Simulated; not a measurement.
Runs of the program on VS2. Symmetry: P-3m1, No. 164, trigonal system. Conventional cell: a = 3.270 Å, b = 3.270 Å, c = 5.933 Å, α = 90.00°, β = 90.00°, γ = 120.00°. Around V (site symmetry -3m) lie 6 S at 2.36 Å. Around S (site symmetry 3m) lie 3 V at 2.36 Å. The cell is a database's computed one.

| task | level | cell | cutoff (eV) | points for each segment of the path | pressure (GPa) | moment (μB) | relaxed volume (Å³/atom) |
| --- | --- | --- | --- | --- | --- | --- | --- |
| band structure | r2SCAN | as given | 500 | 14 | 0.0 | (b) | - |
| relaxation of cell and atoms | BLYP+D4 | relaxed | 420 | - | 0.0 | 0.57 | 16.94 |
| relaxation of cell and atoms | revPBE+D4 | relaxed | 420 | - | 0.0 | 0.00 | 15.75 |
| relaxation of cell and atoms | BLYP+D3(BJ) | relaxed | 420 | - | 0.0 | 0.00 | (a) |

Alike in all rows: potentials or basis built-in PAW; spin collinear, ferromagnetic start; k mesh 9 × 9 × 5; smearing fermi-dirac 0.05 eV.

Problem. Estimate the missing entries.

Solution. (a) 16.02; (b) 1.00.

Caveats: the PAW data sets come from PBE, with cores solved anew for the run's functional, which leaves a small shift of forces and pressure; the plane-wave basis is chosen anew once the cell has moved, so the energies of steps on either side of that aren't comparable (some runs); the starting moments weren't kept (some runs); the magnetic or orbital state may not be the lowest (some runs).

Runs at the PBE level aren't shown here.

Wall time of the runs with 3 atoms in the input: BLYP+D4 cell relaxation, 6.4 s; BLYP+D3(BJ) cell relaxation, 7.8 s; revPBE+D4 cell relaxation, 7.9 s; r2SCAN band structure, 9.4 s. They ran on 2 threads of AMD EPYC 9R45 (Zen 5). Launch command: `dft run input.yaml --threads 2 --pin off --max-ram 5632MiB --backend cpu --events-out ev --progress --plain --runs-dir out`. This isn't a like-for-like benchmark. The hosts were shared with other jobs. The program was a development build.
